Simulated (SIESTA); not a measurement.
## FeO2: equation of state with LDA

The system is FeO2.

```
CELL_PARAMETERS angstrom
1.49585 0.86363 4.92114
-1.49585 0.86363 4.92114
0.00000 -1.72726 4.92114
ATOMIC_POSITIONS crystal
Fe 0.50000 0.50000 0.50000
O 0.23208 0.23208 0.23208
O 0.76792 0.76792 0.76792
```

The cell comes from a database or a generator and needn't be the stable form of this composition.

* Program: SIESTA 5.4.2
* Task: equation of state
* Functional: LDA
* Potentials or basis: PseudoDojo 0.4 standard (LDA files)
* Basis: DZP (energy shift 0.003 Ry; two zetas on semicore shells)
* Grid cutoff: 800 Ry
* Energy shift: 0.003 Ry
* k mesh: 8 × 8 × 8
* Occupations: fermi-dirac, width 0.05 eV
* Spin: collinear spin, ferromagnetic start
* Starting moments: [3.0, 0.0, 0.0] μB

```
Equilibrium volume : outside the volumes run
```

Energy against volume, from the lowest point:
```
volume (Å³/atom)  energy (meV/atom)
          11.952               0.00
          12.206              36.58
          12.461              76.51
          12.715             119.46
          12.969             164.97
          13.224             212.60
          13.478             262.06
```

All runs of the series together: 22 min on 1 thread of Arm Neoverse V2 (shared host).

Caveat: short orbitals over semicore shells can move pressures by several GPa; the basis of atomic orbitals isn't converged, which shifts pressures, moduli and gaps.
